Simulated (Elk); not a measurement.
**Core holes on Ti in TiTe2**

```
Ti Te
1.0
     3.77700    0.00000    0.00000
    -1.88850    3.27098    0.00000
     0.00000    0.00000    6.49800
Ti Te
1 2
Cartesian
  0.0000 0.0000 0.0000
  1.8885 1.0903 1.7077
  0.0000 2.1807 4.7903
```

The cell is entry 1008063 of the Crystallography Open Database, unrelaxed.

All numbers are PBEsol results (scalar-relativistic) from Elk 11.2.3 (with local patches), with a Γ-centred 8×8×4 k mesh, Fermi–Dirac smearing of 0.082 eV, R·Kmax = 7, lmax = 8, sphere radii Ti 2.38, Te 2.58 bohr, no spin polarisation. Methods: all-electron APW+lo with Dirac cores.

Spin–orbit coupling is left out of the bands (the Dirac cores keep it), which matters for the heavy atoms. Elk's basis wasn't converged run by run.

Part or all of an electron is taken from a core state of atom 1 (Ti) and put into the lowest empty bands, so the cell stays neutral. The hole repeats at 3.8 Å and is shared by both spins, which makes its energy higher than that of a spin-polarised hole, most of all for deep s shells.

| hole | ground-state level below the Fermi level (eV) | ΔE per electron (eV) | level below the new Fermi level (eV) | valence charge drawn into the sphere (e) |
| --- | --- | --- | --- | --- |
| 0.25 in 2p3/2 | 436.97 | 441.24 | 445.52 | ? |
| 0.50 in 2p3/2 | 436.97 | 445.48 | 453.90 | 0.606 |
| 1.00 in 2p3/2 | 436.97 | 453.80 | 470.36 | 1.220 |

Problem. What belongs in the row "0.25 in 2p3/2", column "valence charge drawn into the sphere (e)"?

Solution. 0.301.

Problem. Which two entries should agree by Slater's transition-state argument, and do they?

Solution. The level at half a hole and the energy of the whole hole: 453.90 against 453.80 eV, a difference of 0.10 eV. The whole hole costs 16.8 eV more than the depth of the ground-state level.

Timing: 4 timed runs behind this (inputs of 3 atoms) took 20 to 22 s of wall time each, on one thread of Intel Xeon Platinum 8375C (Ice Lake). Launch command: `OMP_NUM_THREADS=1 elk`. The hosts were shared with other jobs.
